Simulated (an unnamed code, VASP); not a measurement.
**Hf2Au: VASP beside the unnamed code**

INCAR

```
SYSTEM = Hf2Au
PREC = Accurate
ENCUT = 520
EDIFF = 1E-6
ISMEAR = 0
SIGMA = 0.1
LREAL = .FALSE.
LASPH = .TRUE.
NELM = 100
ALGO = Normal
ISIF = 2
LWAVE = .FALSE.
LCHARG = .FALSE.
GGA = PE
NBANDS = 22
```

KPOINTS

```
Automatic mesh
0
G
  8 8 8
  0 0 0
```

Contents of POSCAR:

```
Hf2Au
1.0
   -1.6154500000      1.6154500000      5.8028500000
    1.6154500000     -1.6154500000      5.8028500000
    1.6154500000      1.6154500000     -5.8028500000
Hf Au
2 1
Direct
    0.3400000000      0.3400000000      0.0000000000
    0.6600000000      0.6600000000      0.0000000000
    0.0000000000      0.0000000000      0.0000000000
```

Input for the unnamed code:

```yaml
crystal:
  lattice:
    - [-1.61545, 1.61545, 5.80285]
    - [1.61545, -1.61545, 5.80285]
    - [1.61545, 1.61545, -5.80285]
  atoms:
    - { symbol: Hf, position: [0.34, 0.34, 0.0] }
    - { symbol: Hf, position: [0.66, 0.66, 0.0] }
    - { symbol: Au, position: [0.0, 0.0, 0.0] }
basis:
  ecutwfc: 420
kpoints:
  mp_grid: { grid: [8, 8, 8] }
hamiltonian:
  xc: pbe
scf:
  occupations: { method: gaussian, width: 0.1 }
output:
  forces: true
  stress: true
  eigenvalues: true
```

Alike in both runs: task single point; functional PBE; k mesh 8 × 8 × 8; occupations gaussian, width 0.1 eV; no spin polarisation.

|  | VASP | unnamed code |
| --- | --- | --- |
| version | VASP 6.6.1 | unnamed code |
| potentials or method | VASP PAW PBE potentials, release 64 (Hf_pv, Au) | scalar-relativistic, plane waves, PAW |
| plane-wave cutoff (eV) | 520 | 420 |
| valence electrons in the cell | 31 | 71 |

VASP gave:

| Item | Value |
| --- | --- |
| gap on the k mesh at the Fermi level (eV) | none |
| pressure (GPa) | 2.4 |
| largest component of the traceless stress (GPa) | 0.21 |
| rms of the force components (eV/Å) | 0.222 |

What did the unnamed code give for the same quantities?

gap on the k mesh at the Fermi level (eV): none; pressure (GPa): 3.2; largest component of the traceless stress (GPa): 0.14; rms of the force components (eV/Å): 0.230.

Atom by atom the forces differ by 0.008 eV/Å (rms over components). A gap of «none» marks a metal or a gap that the smearing closes. The two sets of potentials don't hold the same shells in valence.

The runs have no spin-orbit coupling, so splittings on Au, Hf are missing.

Time and hardware:

|  | VASP | unnamed code |
| --- | --- | --- |
| wall time | not given | 4.6 s |
| run on | 1 core | 2 threads |
| processor | Intel Xeon Platinum 8259CL (Skylake/Cascade Lake) | Arm Neoverse V1 |
| launch command | `mpirun -np 1 vasp_std > vasp.out` | `dft run input.yaml --threads 2 --pin off --max-ram 5120MiB --backend cpu --events-out ev --progress --plain --runs-dir out` |

Each run was timed once on a host shared with other jobs, which can slow it. A run may also have computed things that aren't shown. The unnamed code was a development build.
